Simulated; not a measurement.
Lu on a Si site in LaFeSi, calculated

Computed with a plane-wave PAW code (scalar-relativistic, PAW set soft_2): PBE, no spin polarisation, 420 eV cutoff, k-mesh 3×3×3.

The relaxed host crystal (no gap at this level of theory):

```cif
data_structure
_symmetry_space_group_name_H-M 'P 1'
_symmetry_Int_Tables_number 1
_cell_length_a 4.0929
_cell_length_b 4.0929
_cell_length_c 7.1967
_cell_angle_alpha 90.000
_cell_angle_beta 90.000
_cell_angle_gamma 90.000
_cell_volume 120.56
loop_
_atom_site_label
_atom_site_type_symbol
_atom_site_fract_x
_atom_site_fract_y
_atom_site_fract_z
_atom_site_occupancy
Fe1 Fe 0.00000 0.00000 0.00000 1
Fe2 Fe 0.50000 0.50000 0.00000 1
La1 La 0.50000 0.00000 0.69114 1
La2 La 0.00000 0.50000 0.30886 1
Si1 Si 0.50000 0.00000 0.15408 1
Si2 Si 0.00000 0.50000 0.84592 1
```

Supercell of 24 atoms, rows of the matrix [[-2,0,0],[0,-2,0],[1,1,1]] times the cell vectors; Lu on a Si site at (0.500, 0.000, 0.154) in fractions of the cell above. Atoms are relaxed at the host's cell, from a start shaken by 0.05 Å near the defect. The cell loses 1 of its 8 Si, so this is a heavily doped crystal.

Distances from the Lu atom (Å), by shell of the perfect crystal:

```
shell  perfect crystal  relaxed, charge 0
 4 Fe             2.33               2.58
 4 La             3.10               3.18
 1 La             3.33               3.56
```

| charge | gap of the cell on the mesh (eV) |
| --- | --- |
| 0 | 0.00 |

Formation energy of the neutral defect: 3.31 eV, taking atoms from and to the elements' standard states (no corrections for gases), so it belongs to those chemical potentials alone.

Relaxed cell at charge 0:

```
LaFeSi Lu_Si charge 0
1.0
    -8.1858    0.0000    0.0000
     0.0000   -8.1858    0.0000
     4.0929    4.0929    7.1967
Fe La Lu Si
8 8 1 7
Direct
  0.9998 0.9980 0.9964
  0.9865 0.4949 0.9904
  0.4960 0.9979 0.9963
  0.5033 0.4950 0.9905
  0.7478 0.7461 0.9963
  0.7479 0.2498 0.9964
  0.2449 0.7534 0.9905
  0.2449 0.2366 0.9904
  0.5983 0.8484 0.6974
  0.5929 0.3430 0.6863
  0.0929 0.8430 0.6863
  0.1002 0.3503 0.7011
  0.1418 0.3919 0.3132
  0.1419 0.9208 0.3132
  0.6708 0.3920 0.3132
  0.6707 0.9208 0.3132
  0.3476 0.5978 0.1961
  0.3280 0.0781 0.1565
  0.8280 0.5781 0.1565
  0.8200 0.0700 0.1406
  0.4215 0.6716 0.8433
  0.4215 0.1712 0.8433
  0.9212 0.6716 0.8433
  0.9211 0.1712 0.8432
```

Caveats: a metal with Cr, Mn, Fe, Co or Ni was run without spin, and may be magnetic; small supercell, so energies and levels can be off by tenths of an eV; one random start near the defect, so other minima are possible.

Wall-clock times, where recorded: PBE single point (24 atoms), 5.5 s; PBE cell relaxation (2 runs, 6 atoms), 18 to 36 s each; PBE relaxation (24 atoms), 2.9 min. They ran on 8 threads of Intel Xeon Platinum 8488C (Sapphire Rapids). Launch command: `dft run input.yaml --threads 8 --pin off --max-ram 14336MiB --backend cpu --events-out ev --progress --plain --runs-dir out`. Each time covers all that its run computed. The machines were shared, and the program was a development build.
